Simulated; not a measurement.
A plane-wave DFT run (scalar-relativistic PAW potentials unless the input names others): input and command.

```yaml
crystal:
  lattice:
    - [4.001765693, 2.3104205001, 2.4848370988]
    - [-4.001765693, 2.3104205001, 2.4848370988]
    - [0.0, -4.6208410002, 2.4848370988]
  atoms:
    - { symbol: Cs, position: [0.5, 0.5, 0.5] }
    - { symbol: Br, position: [0.0, 0.0, 0.0] }
    - { symbol: F, position: [0.0530741482, 0.7943217414, 0.7191295317] }
    - { symbol: F, position: [0.7191295317, 0.0530741482, 0.7943217414] }
    - { symbol: F, position: [0.7943217414, 0.7191295317, 0.0530741482] }
    - { symbol: F, position: [0.9469258518, 0.2056782586, 0.2808704683] }
    - { symbol: F, position: [0.2808704683, 0.9469258518, 0.2056782586] }
    - { symbol: F, position: [0.2056782586, 0.2808704683, 0.9469258518] }
basis:
  ecutwfc: "40 Ry/bohr"
kpoints:
  mp_grid: { grid: [6, 6, 6] }
hamiltonian:
  xc: pbesol
scf:
  occupations: { method: gaussian, width: 0.02 }
  max_iter: 60
output:
  forces: true
  eigenvalues: true
  stress: true
```

```bash
dft run input.yaml --threads 1 --pin off --max-ram 2560MiB --backend cpu --events-out ev --progress --plain --runs-dir out
```

Question: Will this input run?

Answer: The program refuses it, because of a cutoff in the wrong unit (basis.ecutwfc: 420 → "40 Ry/bohr"). With the sound run's settings it is accepted.

Abridged log:
```
Error: YAML parse error: error: line 16 column 12: unknown unit factor `Ry/bohr`
  --> <input>:16:12
   |
14 |     - { symbol: F, position: [0.2056782586, 0.2808704683, 0.9469258518] }
15 | basis:
16 |   ecutwfc: "40 Ry/bohr"
   |            ^ unknown unit factor `Ry/bohr`
17 | kpoints:
18 |   mp_grid: { grid: [6, 6, 6] }
   |
```